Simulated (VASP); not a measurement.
# ZnSnO3 (R3c) in VASP: reference runs

Aim: a first look at ZnSnO3 with PBE, on the cell as given and on a disturbed one.

Everything below comes from runs of VASP 6.6.1. Logs are shortened: lines on timing, memory, paths and dates and some standing lists are left out, and cuts for length are marked.

## Step 1: The structure

Symmetry: R3c, No. 161, trigonal system. The conventional cell has a = 5.351 Å, b = 5.351 Å, c = 14.224 Å, α = 90.00°, β = 90.00°, γ = 120.00°. Sn (site symmetry 3) is surrounded by 6 O at 2.07 to 2.13 Å. Around Zn (site symmetry 3) lie 3 O at 2.03 Å. O (site symmetry 1) has 1 Zn at 2.03 Å and 2 Sn at 2.07 to 2.13 Å as nearest neighbours.

The cell comes from a database or a generator and needn't be the stable form of this composition.

## Step 2: Single point, PBE

INCAR

```
SYSTEM = ZnSnO3
PREC     = Accurate       ! precision mode
ENCUT    = 520            ! plane-wave cutoff, eV
EDIFF    = 1E-7           ! SCF threshold, eV
ISMEAR   = -1             ! smearing method
SIGMA    = 0.05           ! smearing width, eV
LREAL    = .FALSE.        ! projectors in reciprocal space
LASPH    = .TRUE.         ! aspherical terms in the spheres
NELM     = 100            ! most SCF steps
ALGO     = Normal         ! electronic algorithm
ISIF     = 2              ! what is computed and relaxed
LWAVE    = .FALSE.        ! write WAVECAR
LCHARG   = .FALSE.        ! write CHGCAR
GGA      = PE             ! functional
NBANDS   = 55             ! bands
```

KPOINTS

```
regular mesh
0
G
  6 6 6
  0 0 0
```

POSCAR

```
ZnSnO3
1.0
    2.6754450381      1.5446689129      4.7414820938
   -2.6754450381      1.5446689129      4.7414820938
    0.0000000000     -3.0893378259      4.7414820938
Sn Zn O
2 2 6
Direct
    0.5018440000      0.5018440000      0.5018440000
    0.0018440000      0.0018440000      0.0018440000
    0.7840720000      0.7840720000      0.7840720000
    0.2840720000      0.2840720000      0.2840720000
    0.3927690000      0.1071060000      0.7128080000
    0.7128080000      0.3927690000      0.1071060000
    0.1071060000      0.7128080000      0.3927690000
    0.2128080000      0.6071060000      0.8927690000
    0.6071060000      0.8927690000      0.2128080000
    0.8927690000      0.2128080000      0.6071060000
```

Potentials or basis: VASP PAW PBE potentials, release 64 (Sn_d, Zn, O).

Launch:

```sh
> cat potpaw_PBE.64/Sn_d/POTCAR potpaw_PBE.64/Zn/POTCAR potpaw_PBE.64/O/POTCAR > POTCAR
> mpirun -np 1 vasp_std > vasp.out
```

OUTCAR:

```text
SYSTEM = ZnSnO3
   PREC = Accurate
   ENCUT = 520
   EDIFF = 1E-7
   ISMEAR = -1
   LREAL = .FALSE.
   LASPH = .TRUE.
   NELM = 100
   ISIF = 2
   GGA = PE

 ion  position               nearest neighbor table
   1  0.502  0.502  0.502-   9 2.07   8 2.07  10 2.07   5 2.13   6 2.13   7 2.13   4 3.10   3 3.17
                             3 3.17   3 3.17
   2  0.002  0.002  0.002-   5 2.07   7 2.07   6 2.07   9 2.13  10 2.13   8 2.13   3 3.10   4 3.17
                             4 3.17   4 3.17
   3  0.784  0.784  0.784-   6 2.03   7 2.03   5 2.03  10 2.36   9 2.36   8 2.36   2 3.10   1 3.17
                             1 3.17   1 3.17
   4  0.284  0.284  0.284-  10 2.03   8 2.03   9 2.03   6 2.36   5 2.36   7 2.36   1 3.10   2 3.17
                             2 3.17   2 3.17
   5  0.393  0.107  0.713-   3 2.03   2 2.07   1 2.13   4 2.36
   6  0.713  0.393  0.107-   3 2.03   2 2.07   1 2.13   4 2.36
   7  0.107  0.713  0.393-   3 2.03   2 2.07   1 2.13   4 2.36
   8  0.213  0.607  0.893-   4 2.03   1 2.07   2 2.13   3 2.36
   9  0.607  0.893  0.213-   4 2.03   1 2.07   2 2.13   3 2.36
  10  0.893  0.213  0.607-   4 2.03   1 2.07   2 2.13   3 2.36

  LATTYP: Found a trigonal (rhomboedric) cell.
 ALAT       =     5.6591218973
 COS(alpha) =     0.5529830763

  Lattice vectors:

 A1 = (   2.6754450381,   1.5446689129,   4.7414820938)
 A2 = (  -2.6754450381,   1.5446689129,   4.7414820938)
 A3 = (   0.0000000000,  -3.0893378259,   4.7414820938)

Analysis of symmetry for initial positions (statically):
=====================================================================
 Subroutine PRICEL returns:
 Original cell was already a primitive cell.

 Routine SETGRP: Setting up the symmetry group for a
 trigonal (rhombohedral) supercell.

 Subroutine GETGRP returns: Found  6 space group operations
 (whereof  3 operations were pure point group operations)
 out of a pool of 12 trial point group operations.

The static configuration has the point symmetry C_3 .
 The point group associated with its full space group is C_3v.

Analysis of symmetry for dynamics (positions and initial velocities):
=====================================================================
 Subroutine PRICEL returns:
 Original cell was already a primitive cell.

 Routine SETGRP: Setting up the symmetry group for a
 trigonal (rhombohedral) supercell.

 Subroutine GETGRP returns: Found  6 space group operations
 (whereof  3 operations were pure point group operations)
 out of a pool of 12 trial point group operations.

The dynamic configuration has the point symmetry C_3 .
 The point group associated with its full space group is C_3v.

 Subroutine INISYM returns: Found  6 space group operations
 (whereof  3 operations are pure point group operations),
 and found     1 'primitive' translations

----------------------------------------------------------------------------------------

                                     Primitive cell

  volume of cell :     117.5701

  direct lattice vectors                    reciprocal lattice vectors
     2.675445038  1.544668913  4.741482094     0.186884796  0.107897987  0.070301506
    -2.675445038  1.544668913  4.741482094    -0.186884796  0.107897987  0.070301506
     0.000000000 -3.089337826  4.741482094     0.000000000 -0.215795974  0.070301506

  length of vectors
     5.659121897  5.659121897  5.659121897     0.226958596  0.226958596  0.226958596

  position of ions in fractional coordinates (direct lattice)
     0.501844000  0.501844000  0.501844000
     0.001844000  0.001844000  0.001844000
     0.784072000  0.784072000  0.784072000
     0.284072000  0.284072000  0.284072000
     0.392769000  0.107106000  0.712808000
     0.712808000  0.392769000  0.107106000
     0.107106000  0.712808000  0.392769000
     0.212808000  0.607106000  0.892769000
     0.607106000  0.892769000  0.212808000
     0.892769000  0.212808000  0.607106000

  ion indices of the primitive-cell ions
   primitive index   ion index
                 1           1
                 2           2
                 3           3
                 4           4
                 5           5
                 6           6
                 7           7
                 8           8
                 9           9
                10          10

----------------------------------------------------------------------------------------

 KPOINTS: regular mesh

Automatic generation of k-mesh.
 Grid dimensions read from file:
 generate k-points for:    6    6    6

 Generating k-lattice:

  Cartesian coordinates                     Fractional coordinates (reciprocal lattice)
     0.031147466  0.017982998  0.011716918     0.166666667 -0.000000000  0.000000000
    -0.031147466  0.017982998  0.011716918    -0.000000000  0.166666667  0.000000000
     0.000000000 -0.035965996  0.011716918    -0.000000000 -0.000000000  0.166666667

  Length of vectors
     0.037826433  0.037826433  0.037826433

  Shift w.r.t. Gamma in fractional coordinates (k-lattice)
     0.000000000  0.000000000  0.000000000

 Subroutine IBZKPT returns following result:
 ===========================================

 Found     32 irreducible k-points:

 Following reciprocal coordinates:
            Coordinates               Weight
  0.000000  0.000000  0.000000      1.000000
  0.166667  0.000000  0.000000      6.000000
  0.333333 -0.000000  0.000000      6.000000
  0.500000  0.000000  0.000000      3.000000
  0.166667  0.166667  0.000000      6.000000
  0.333333  0.166667  0.000000     12.000000
[... 16 lines left out ...]
  0.500000  0.500000  0.166667      6.000000
 -0.333333  0.500000  0.166667     12.000000
 [... further k-points ...]
   k-points           NKPTS =     32   k-points in BZ     NKDIM =     32   number of bands    NBANDS=     55
   number of dos      NEDOS =    301   number of ions     NIONS =     10
   total plane-waves  NPLWV =  74088
   dimension x,y,z NGX =    42 NGY =   42 NGZ =   42
   dimension x,y,z NGXF=    84 NGYF=   84 NGZF=   84
   ions per type =               2   2   6
   NGX,Y,Z   is equivalent  to a cutoff of  12.34, 12.34, 12.34 a.u.
   NGXF,Y,Z  is equivalent  to a cutoff of  24.68, 24.68, 24.68 a.u.
 SYSTEM =  ZnSnO3
   PREC   = accura    normal or accurate (medium, high low for compatibility)
   ISTART =      0    job   : 0-new  1-cont  2-samecut
   ICHARG =      2    charge: 1-file 2-atom 10-const
   ISPIN  =      1    spin polarized calculation?
   LNONCOLLINEAR =      F non collinear calculations
   LSORBIT =      F    spin-orbit coupling
   LASPH  =      T    aspherical Exc in radial PAW
   ENCUT  =  520.0 eV  38.22 Ry    6.18 a.u.  10.52 10.52 10.52*2*pi/ulx,y,z
   NELM   =    100;   NELMIN=  2; NELMDL= -5     # of ELM steps
   EDIFF  = 0.1E-06   stopping-criterion for ELM
   LREAL  =      F    real-space projection
   EDIFFG = 0.1E-05   stopping-criterion for IOM
   NSW    =      0    number of steps for IOM
   IBRION =     -1    ionic relax: 0-MD 1-quasi-New 2-CG
   NFREE  =      0    steps in history (QN), initial steepest desc. (CG)
   ISIF   =      2    stress and relaxation
   ISYM   =      2    0-nonsym 1-usesym 2-fastsym
   POTIM  = 0.5000    time-step for ionic-motion
   TEBEG  =    0.0;   TEEND  =   0.0 temperature during run
   PSTRESS=    0.0 pullay stress
   NELECT =      88.0000    total number of electrons
   NUPDOWN=      -1.0000    fix difference up-down
   EMIN   =  10.00;   EMAX   =-10.00  energy-range for DOS
   EFERMI =   0.00;   METHOD = LEGACY
   ISMEAR =    -1;   SIGMA  =   0.05  broadening in eV -4-tet -1-fermi 0-gaus
   EFERMI_NEDOS =   21; number of points for ismear=-14 and -15
   IALGO  =     38    algorithm
   IMIX   =      4    mixing-type and parameters
     AMIX     =   0.40;   BMIX     =  1.00
     AMIX_MAG =   1.60;   BMIX_MAG =  1.00
  volume/ion in A,a.u.               =      11.76        79.34
  Fermi-wavevector in a.u.,A,eV,Ry     =   1.486404  2.808896 30.060658  2.209396
  Thomas-Fermi vector in A             =   2.599694
   LORBIT       =      0    0 simple, 1 ext, 2 COOP (PROOUT), +10 PAW based schemes
   GGA     = PE    functional components
   LHFCALC =     F    Hartree Fock is set to
   AEXX    =    0.0000 exact exchange contribution
   IVDW    =     0    specifies the selected vdW correction
   LEPSILON=     F    determine dielectric tensor
   LRPA    =     F    only Hartree local field effects (RPA)
 non-spin polarized calculation
  energy-cutoff  :      520.00
  volume of cell :      117.57
 maximum number of plane-waves:      3203
   NGX = 21   NGY = 21   NGZ = 21

 number of electron      87.9999978 magnetization

 Free energy of the ion-electron system (eV)
  ---------------------------------------------------
  ext. energy  EPLUGINS =         0.00000000
  ---------------------------------------------------
  free energy    TOTEN  =       -54.75641708 eV

  energy without entropy =      -54.75641559  energy(sigma->0) =      -54.75641634

 E-fermi :   4.6713     XC(G=0): -11.3044

 val. band max:        4.0673219763   @ k =   0.0000   0.0000   0.0000
 cond. band min:       5.1185123279   @ k =   0.0000   0.0000   0.0000
 fundamental gap:      1.0511903517
 Fermi energy:         4.6712812900

 k-point     1 :       0.0000    0.0000    0.0000
  band No.  band energies     occupation
      1     -16.5374      2.00000
      2     -16.5374      2.00000
      3     -15.9846      2.00000
      4     -15.9846      2.00000
      5     -15.8963      2.00000
      6     -15.8649      2.00000
[... 47 lines left out ...]
     54      14.7461      0.00000
     55      14.7470      0.00000

 k-point     2 :       0.1667    0.0000    0.0000
  band No.  band energies     occupation
      1     -16.5086      2.00000
      2     -16.5080      2.00000
      3     -16.0374      2.00000
      4     -16.0318      2.00000
      5     -15.8835      2.00000
      6     -15.8610      2.00000
[... 1268 lines left out ...]
 k-point    24 :      -0.3333    0.5000    0.1667
  band No.  band energies     occupation
      1     -16.4809      2.00000
      2     -16.4114      2.00000
      3     -16.1985      2.00000
      4     -16.0745      2.00000
      5     -15.8724      2.00000
      6     -15.8585      2.00000
[... 47 lines left out ...]
     54      14.5137      0.00000
     55      15.0059      0.00000

 [... further k-points ...]

------------------------ aborting loop because EDIFF is reached ----------------------------------------

  FORCE on cell =-STRESS in cart. coord.  units (eV):
  Direction    XX          YY          ZZ          XY          YZ          ZX
  --------------------------------------------------------------------------------------
  -------------------------------------------------------------------------------------
  Total       -0.0616655     -0.0616655     -0.0034853     -0.0000000      0.0000000      0.0000000
  in kB       -0.8403417     -0.8403417     -0.0474954     -0.0000000      0.0000000      0.0000000
  external PRESSURE =      -0.5760596 kB  Pullay stress =       0.0000000 kB

 VOLUME and BASIS-vectors are now :
 -----------------------------------------------------------------------------
  energy-cutoff  :      520.00
  volume of cell :      117.57
      direct lattice vectors                 reciprocal lattice vectors
     2.675445038  1.544668913  4.741482094     0.186884796  0.107897987  0.070301506
    -2.675445038  1.544668913  4.741482094    -0.186884796  0.107897987  0.070301506
     0.000000000 -3.089337826  4.741482094     0.000000000 -0.215795974  0.070301506

 POSITION                                       TOTAL-FORCE (eV/Angst)
 -----------------------------------------------------------------------------------
      0.00000     -0.00000      7.13845         0.000000     -0.000000      0.010681
      0.00000     -0.00000      0.02623         0.000000     -0.000000      0.010681
      0.00000     -0.00000     11.15299         0.000000      0.000000     -0.012648
      0.00000     -0.00000      4.04077         0.000000      0.000000     -0.012648
      0.76428     -1.42996      5.74991         0.014627     -0.000810      0.000656
      0.85625      1.37686      5.74991        -0.006612      0.013072      0.000656
     -1.62052      0.05310      5.74991        -0.008015     -0.012263      0.000656
     -1.05492     -1.49157      8.12066         0.008015     -0.012263      0.000656
     -0.76428      1.65937      8.12066        -0.014627     -0.000810      0.000656
      1.81920     -0.16781      8.12066         0.006612      0.013072      0.000656
 -----------------------------------------------------------------------------------
    total drift:                                0.000000      0.000000     -0.001227

  FREE ENERGIE OF THE ION-ELECTRON SYSTEM (eV)
  ---------------------------------------------------
  free  energy   TOTEN  =       -54.7564170814 eV

  energy  without entropy=      -54.7564155887  energy(sigma->0) =      -54.75641634
```

Run time: 4.6 min. Hardware: 1 thread of Intel Xeon Platinum 8259CL at 2.50GHz (Skylake/Cascade Lake), shared host; peak memory 0.35 GiB.

Results:

| Item | Value |
| --- | --- |
| Free energy | -54.7564 eV |
| Pressure | -0.1 GPa |
| Largest force | 0.015 eV/Å |
| Band gap on the k mesh | 1.05 eV, direct |

Forces on the atoms (eV/Å):
```
Sn   0.000  0.000  0.011
Sn   0.000  0.000  0.011
Zn   0.000  0.000 -0.013
Zn   0.000  0.000 -0.013
O    0.015 -0.001  0.001
O   -0.007  0.013  0.001
O   -0.008 -0.012  0.001
O    0.008 -0.012  0.001
O   -0.015 -0.001  0.001
O    0.007  0.013  0.001
```

Stress tensor (GPa, compression positive):
```
-0.08  0.00  0.00
 0.00 -0.08  0.00
 0.00  0.00  0.00
```

Caveat: spin-orbit coupling is left out, which moves the levels of the heavy elements. As with any semilocal functional, this PBE gap is likely too small.

## Step 3: Single point, PBE (atoms moved at random, drawn with an rms of 0.05 Å)

INCAR

```
ALGO     = Normal         # electronic algorithm
EDIFF    = 1E-7           # SCF threshold, eV
ENCUT    = 520            # plane-wave cutoff, eV
GGA      = PE             # functional
ISIF     = 2              # what is computed and relaxed
ISMEAR   = -1             # smearing method
LASPH    = T              # aspherical terms in the spheres
LCHARG   = T              # write CHGCAR
LELF     = T              # ELF
LREAL    = F              # projectors in reciprocal space
LVHAR    = T            
LWAVE    = F              # write WAVECAR
NBANDS   = 55             # bands
NELM     = 80             # most SCF steps
PREC     = Accurate       # precision mode
SIGMA    = 0.05           # smearing width, eV
```

KPOINTS

```
k-points
0
Gamma
  6 6 6
```

POSCAR

```
ZnSnO3
1.0
    2.6754450381      1.5446689129      4.7414820938
   -2.6754450381      1.5446689129      4.7414820938
    0.0000000000     -3.0893378259      4.7414820938
Sn Zn O
2 2 6
Direct
    0.5051830000      0.5026700000      0.5039580000
   -0.0062590000     -0.0019530000      0.0143660000
    0.7799630000      0.7866130000      0.7828450000
    0.2818750000      0.2920630000      0.2840210000
    0.3865970000      0.1052100000      0.7140610000
    0.7097470000      0.3998700000      0.1018610000
    0.1044470000      0.7049850000      0.3904850000
    0.2182790000      0.5991870000      0.9007430000
    0.6045950000      0.8951170000      0.2118130000
    0.8902440000      0.2162400000      0.6038890000
```

Potentials or basis: VASP PAW PBE potentials, release 64 (Sn_d, Zn, O).

Launch:

```sh
> cat potpaw_PBE.64/Sn_d/POTCAR potpaw_PBE.64/Zn/POTCAR potpaw_PBE.64/O/POTCAR > POTCAR
> mpirun -np 1 vasp_std > vasp.out
```

Run time: 15 min. Hardware: 1 thread of Intel Xeon Platinum 8259CL at 2.50GHz (Skylake/Cascade Lake), shared host; peak memory 0.67 GiB.

It converged, with:

```yaml
Free_energy: -54.6571 eV
Pressure: 0.1 GPa
Largest_force: 1.121 eV/Å
Band_gap_on_the_k_mesh: 0.97 eV, direct
```

Forces in eV/Å, atoms in the order of the input:
```
Sn  -0.306 -0.264 -0.560
Sn  -0.142  1.096 -0.185
Zn  -0.007  0.095 -0.034
Zn   0.269 -0.417  0.058
O   -0.053  0.185  0.206
O    0.190 -0.313  0.111
O    0.145 -0.498  0.754
O   -0.444  0.560 -0.356
O   -0.125 -0.114 -0.100
O    0.473 -0.330  0.107
```

Stress tensor (GPa, compression positive):
```
 0.60 -1.07  1.04
-1.07  0.04 -0.22
 1.04 -0.22 -0.28
```

Levels at points of the mesh, in eV from the valence-band top:
```
           k point  band 42  band 43  band 44  band 45  band 46  band 47
(0.00, 0.00, 0.00)    -0.45    -0.06     0.00     0.97     5.45     5.94
(0.50, 0.00, 0.00)    -0.73    -0.29    -0.23     4.09     4.23     5.94
(0.00, 0.50, 0.00)    -0.75    -0.28    -0.21     4.06     4.20     6.07
(0.00, 0.00, 0.50)    -0.69    -0.30    -0.22     4.07     4.21     6.02
(0.50, 0.50, 0.00)    -0.70    -0.26    -0.16     4.26     5.38     5.96
(0.50, 0.00, 0.50)    -0.67    -0.28    -0.19     4.22     5.42     5.95
(0.00, 0.50, 0.50)    -0.72    -0.23    -0.14     4.20     5.48     5.88
(0.50, 0.50, 0.50)    -0.32    -0.30    -0.24     3.98     4.00     6.65
```

Caveat: spin-orbit coupling is left out, which moves the levels of the heavy elements.
